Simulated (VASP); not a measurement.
A VASP 6.6.1 single-point calculation on CsCl

INCAR

```
IBRION = -1
SIGMA = 0.02
LWAVE = .FALSE.
ISIF = 2
LREAL = .FALSE.
LCHARG = .FALSE.
ENCUT = 400
PREC = Accurate
NSW = 0
METAGGA = MS2
LASPH = .TRUE.
NELM = 60
EDIFF = 1E-7
ISMEAR = -1
NBANDS = 15
```

KPOINTS

```
KPOINTS created by Atomic Simulation Environment
0
Gamma
6 6 6
0 0 0
```

POSCAR

```
Cs Cl
 1.0000000000000000
     0.0000000000000000    3.4656735410000001    3.5020953324000001
     3.4656735410000001    0.0000000000000000    3.5020953324000001
     3.4656735410000001    3.4656735410000001    0.0000000000000000
 Cs  Cl
   1   1
Cartesian
  0.0000000000000000  0.0000000000000000  0.0000000000000000
  3.4656735409999997  3.4656735409999997  3.5020953324000001
```

The recommended PBE PAW datasets give the neutral cell 16 valence electrons.

Command

```
mpirun -np 1 vasp_std
```

OSZICAR

```
N       E                     dE             d eps       ncg     rms          rms(c)
DAV:   1     0.757907246178E+02    0.75791E+02   -0.55762E+03   900   0.718E+02
DAV:   2    -0.668345869733E+01   -0.82474E+02   -0.74429E+02  1319   0.148E+02
DAV:   3    -0.130286104294E+02   -0.63452E+01   -0.63186E+01  1145   0.448E+01
DAV:   4    -0.130728361744E+02   -0.44226E-01   -0.44219E-01  1054   0.460E+00
DAV:   5    -0.130732507314E+02   -0.41456E-03   -0.41455E-03  1208   0.452E-01    0.367E+00
DAV:   6    -0.621375449733E+01    0.68595E+01   -0.26516E+00   900   0.145E+01    0.217E+00
DAV:   7    -0.633632711374E+01   -0.12257E+00   -0.26318E-01  1145   0.310E+00    0.162E+00
DAV:   8    -0.637676802551E+01   -0.40441E-01   -0.44724E-02  1082   0.160E+00    0.347E-01
DAV:   9    -0.637729758217E+01   -0.52956E-03   -0.74764E-04  1047   0.213E-01    0.236E-01
DAV:  10    -0.637860958891E+01   -0.13120E-02   -0.20053E-03   970   0.310E-01    0.758E-02
DAV:  11    -0.637849786156E+01    0.11173E-03   -0.16353E-04  1061   0.890E-02    0.255E-02
DAV:  12    -0.637851705584E+01   -0.19194E-04   -0.47440E-05  1005   0.436E-02    0.160E-02
DAV:  13    -0.637851693736E+01    0.11848E-06   -0.15198E-06  1159   0.995E-03    0.861E-03
DAV:  14    -0.637851683627E+01    0.10109E-06   -0.43125E-07   970   0.424E-03    0.692E-04
DAV:  15    -0.637851693003E+01   -0.93765E-07   -0.79316E-09   849   0.701E-04
   1 F= -.63785169E+01 E0= -.63785169E+01  d E =-.452098E-12
```

From OUTCAR

```
k-points           NKPTS =     30   k-points in BZ     NKDIM =     30   number of bands    NBANDS=     15

   NELECT =      16.0000    total number of electrons

   dimension x,y,z NGX =    32 NGY =   32 NGZ =   32
   dimension x,y,z NGXF=    64 NGYF=   64 NGZF=   64

  energy-cutoff  :      400.00
  volume of cell :       84.13
      direct lattice vectors                 reciprocal lattice vectors
     0.000000000  3.465673541  3.502095332    -0.144272100  0.144272100  0.142771670
     3.465673541  0.000000000  3.502095332     0.144272100 -0.144272100  0.142771670
     3.465673541  3.465673541  0.000000000     0.144272100  0.144272100 -0.142771670

 k-points in reciprocal lattice and weights: KPOINTS created by Atomic Simulation Env
   0.00000000  0.00000000  0.00000000       0.005
   0.16666667  0.00000000  0.00000000       0.037
   0.33333333  0.00000000  0.00000000       0.037
   0.50000000  0.00000000  0.00000000       0.019
   0.16666667  0.16666667  0.00000000       0.009
   0.33333333  0.16666667  0.00000000       0.037
   0.50000000  0.16666667  0.00000000       0.037
  -0.33333333  0.16666667  0.00000000       0.037
   ...

 E-fermi :  -1.2336

 k-point     1 :       0.0000    0.0000    0.0000
  band No.  band energies     occupation
      1     -20.9381      2.00000
      2     -14.4612      2.00000
      3      -7.5111      2.00000
      4      -7.5111      2.00000
      5      -7.5107      2.00000
      6      -1.8113      2.00000
      7      -1.7898      2.00000
      8      -1.7898      2.00000
      9       3.8008      0.00000
     10       5.7253      0.00000
     11       5.7841      0.00000
     12       5.7841      0.00000
     13       6.8163      0.00000
     14       6.8793      0.00000
     15       9.3346      0.00000

 k-point     2 :       0.1667    0.0000    0.0000
  band No.  band energies     occupation
      1     -20.9279      2.00000
      2     -14.4780      2.00000
      3      -7.5390      2.00000
      4      -7.5146      2.00000
      5      -7.5122      2.00000
      6      -1.9719      2.00000
      7      -1.8934      2.00000
      8      -1.8847      2.00000
      9       4.3600      0.00000
     10       5.6149      0.00000
     11       6.0621      0.00000
     12       6.0958      0.00000
     13       7.2168      0.00000
     14       7.2870      0.00000
     15      10.3135      0.00000

 k-point     3 :       0.3333    0.0000    0.0000
  band No.  band energies     occupation
      1     -20.9073      2.00000
      2     -14.5115      2.00000
      3      -7.5949      2.00000
      4      -7.5218      2.00000
      5      -7.5142      2.00000
      6      -2.2705      2.00000
      7      -2.0639      2.00000
      8      -2.0631      2.00000
      9       5.3985      0.00000
     10       5.8471      0.00000
     11       6.8943      0.00000
     12       6.9195      0.00000
     13       8.2500      0.00000
     14       8.3318      0.00000
     15      10.9774      0.00000

 ...

  Total        0.2460058      0.2460058      0.0766633      0.0000000      0.0000000     -0.0000000
  in kB        4.6851411      4.6851411      1.4600401      0.0000000      0.0000000     -0.0000000
  external PRESSURE =       3.6101074 kB  Pullay stress =       0.0000000 kB

 POSITION                                       TOTAL-FORCE (eV/Angst)
 -----------------------------------------------------------------------------------
      0.00000      0.00000      0.00000         0.000000     -0.000000      0.000000
      3.46567      3.46567      3.50210        -0.000000      0.000000      0.000000
 -----------------------------------------------------------------------------------
    total drift:                                0.000000     -0.000000      0.000000

  FREE ENERGIE OF THE ION-ELECTRON SYSTEM (eV)
  ---------------------------------------------------
  free  energy   TOTEN  =        -6.3785169300 eV

  energy  without entropy=       -6.3785169300  energy(sigma->0) =       -6.37851693
```

It converged. Results: gap between bands v and c on the k mesh 5.56 eV; least direct gap on the k mesh 5.59 eV; pressure 0.4 GPa. Band v is the last that the valence electrons fill when counted band by band, and c is the next.

On sound settings PBE gives a gap of 4.96 eV on its mesh and a pressure of 0.7 GPa for the intended cell.

The run took about 66 s on one core of a shared host (Intel Xeon Platinum 8488C) and held 0.19 GiB at most.
